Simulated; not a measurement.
## What moves the field gradients of LuPO4?

Cell of run 1: a structure deposited in the COD (listed for 1273 K), atoms as given.

```cif
data_LuPO4
_symmetry_space_group_name_H-M 'I4_1/amd:1'
_symmetry_Int_Tables_number 141
_cell_length_a 6.8295
_cell_length_b 6.8295
_cell_length_c 5.9981
_cell_angle_alpha 90.000
_cell_angle_beta 90.000
_cell_angle_gamma 90.000
loop_
_atom_site_label
_atom_site_type_symbol
_atom_site_symmetry_multiplicity
_atom_site_Wyckoff_symbol
_atom_site_fract_x
_atom_site_fract_y
_atom_site_fract_z
Lu Lu 4 a 0.0000 0.5000 0.2500
P P 4 b 0.0000 0.0000 0.5000
O O 16 h 0.0000 0.1768 0.3431
```

One atom of each set is listed; the run and its k-mesh use a cell of 12 atoms with edges of 5.68, 5.68, 5.68 Å.

Relaxed positions (PBE, cell held):

Lu (0.0000, 0.5000, 0.2500)
P (0.0000, 0.0000, 0.5000)
O (0.0000, 0.1768, 0.3372)

All runs are DFT with the program (plane waves and PAW, scalar-relativistic unless spin–orbit coupling is named, Γ-centred meshes, Fermi–Dirac smearing where given) in this cell.

Run 1: PBE, atoms as given; 420 eV, 5×5×5 k-points, smearing 0.02 eV.
Run 2: PBE, atoms relaxed; 420 eV, 5×5×5 k-points, smearing 0.02 eV.
Run 3: r2SCAN, at the relaxed atoms; 500 eV, 5×5×5 k-points, smearing 0.02 eV.
Run 4: PBE, gradients read without the response of the cores, at the relaxed atoms; 420 eV, 5×5×5 k-points, smearing 0.02 eV.

| run | Lu V_zz (η) | P V_zz (η) | O V_zz (η) |
| --- | --- | --- | --- |
| 1 | -2.43 (0.00) | -0.33 (0.00) | 8.78 (0.29) |
| 2 | -3.98 (0.00) | -0.65 (0.00) | 9.36 (0.21) |
| 3 | -3.37 (0.00) | -0.84 (0.00) | 9.54 (0.18) |
| 4 | ? | ? | ? |

V_zz in 10²¹ V/m².

Q: Estimate the row of run 4.

A: Lu: -3.93 (0.00); P: -0.83 (0.00); O: 9.65 (0.21). It lies nearest to run 2, from whose tensors on these sites it differs by 0.29 at most (largest principal value of the difference, on O). Taken one at a time, the positions of the atoms (as given or relaxed) move the tensors on these sites by up to 1.55 (largest principal value of the change, on Lu), the functional (r2SCAN with its higher cutoff) by 0.61 (Lu), the response of the cores by 0.29 (O).

Without spin–orbit coupling the gradients at and beside Lu can be off by some per cent, at some sites by more. In runs 1, 3 the atoms aren't at the calculated equilibrium (largest force 1.2, 0.48 eV/Å).

Run times: 4 timed runs behind this (inputs of 12 atoms) took 20 to 51 s of wall time each, on one thread of Arm Neoverse V1. Launch command: `dft run input.yaml --threads 1 --pin off --max-ram 2560MiB --backend cpu --events-out ev --progress --plain --runs-dir out`. The hosts were shared with other jobs. The program was a development build.
